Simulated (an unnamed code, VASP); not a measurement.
**Ba: VASP beside the unnamed code**

INCAR

```
SYSTEM = Ba
ALGO = Fast
EDIFF = 1E-7
EDIFFG = -0.01
ENCUT = 600
GGA = PS
IBRION = 2
ISIF = 3
ISMEAR = -1
IVDW = 12
LASPH = .True.
LCHARG = .False.
LREAL = .False.
LWAVE = .False.
NELM = 60
NSW = 60
PREC = Accurate
SIGMA = 0.05
```

Contents of KPOINTS:

```
k-points
0
Gamma
  7 7 7
  0 0 0
```

The input POSCAR:

```
Ba
1.0
    4.3116136979      0.0000000000      0.0000000000
   -2.1558068490      3.7339669937      0.0000000000
    0.0000000000      0.0000000000      3.9134133000
Ba
1
Direct
    0.0000000000      0.0000000000      0.0000000000
```

The input input.yaml:

```yaml
crystal:
  lattice:
    - [4.3116136979, 0.0, 0.0]
    - [-2.155806849, 3.7339669937, 0.0]
    - [0.0, 0.0, 3.9134133]
  atoms:
    - { symbol: Ba, position: [0.0, 0.0, 0.0] }
hamiltonian:
  xc: pbesol
  pseudopotentials: { kind: paw }
  dispersion: d3bj
kpoints:
  mp_grid: { grid: [7, 7, 7] }
scf:
  occupations: { method: fermi_dirac, width: 0.05 }
output:
  forces: true
  stress: true
  eigenvalues: true
relax:
  f_tol: 0.01
  max_steps: 40
  cell: { stress_tol: 0.05 }
```

This isn't the form of Ba at room conditions, which is bcc.

Alike in both runs: task relaxation of cell and atoms; functional PBEsol; dispersion D3(BJ); k mesh 7 × 7 × 7; occupations fermi-dirac, width 0.05 eV; no spin polarisation.

|  | VASP | unnamed code |
| --- | --- | --- |
| version | VASP 6.6.1 | unnamed code |
| potentials or method | VASP PAW PBE potentials, release 64 (Ba_sv) | unnamed-code PAW |
| plane-wave cutoff (eV) | 600 | 420 |
| valence electrons in the cell | 10 | 10 |

```csv
,VASP,unnamed code,unnamed code less VASP
"gap on the k mesh at the Fermi level, each at its own relaxed structure (eV)",none,none,-
relaxed volume (Å³/atom),51.20,50.06,-1.148
relaxed cell length with the largest relative difference (Å),3.711,3.669,-0.0419
energy change over the relaxation (meV/atom),-65,-76,-11.2
```

A gap of «none» marks a metal or a gap that the smearing closes.

Caveats: the volume moved by over 15 %; pairwise dispersion overbinds metals, which lowers pressure and volume; the PAW data sets were made with another functional, which shifts forces and pressure a little (VASP); the plane-wave basis is chosen anew once the cell has moved, so the energies of steps on either side of that aren't comparable (unnamed code); the PAW data sets come from PBE, with cores solved anew for the run's functional, which leaves a small shift of forces and pressure (unnamed code). The runs have no spin-orbit coupling, so splittings on Ba are missing.

Time and hardware:

|  | VASP | unnamed code |
| --- | --- | --- |
| wall time | not given | 5 s |
| run on | 1 core | 2 threads |
| processor | Intel Xeon Platinum 8488C (Sapphire Rapids) | Arm Neoverse V1 |
| launch command | `mpirun -np 1 vasp_std > vasp.out` | `dft run input.yaml --threads 2 --pin off --max-ram 5632MiB --backend cpu --events-out ev --progress --plain --runs-dir out` |

Each time is that of a single run on a host shared with other jobs, which can slow it. The unnamed code's time covers its whole relaxation, of 6 steps. The unnamed code was a development build.
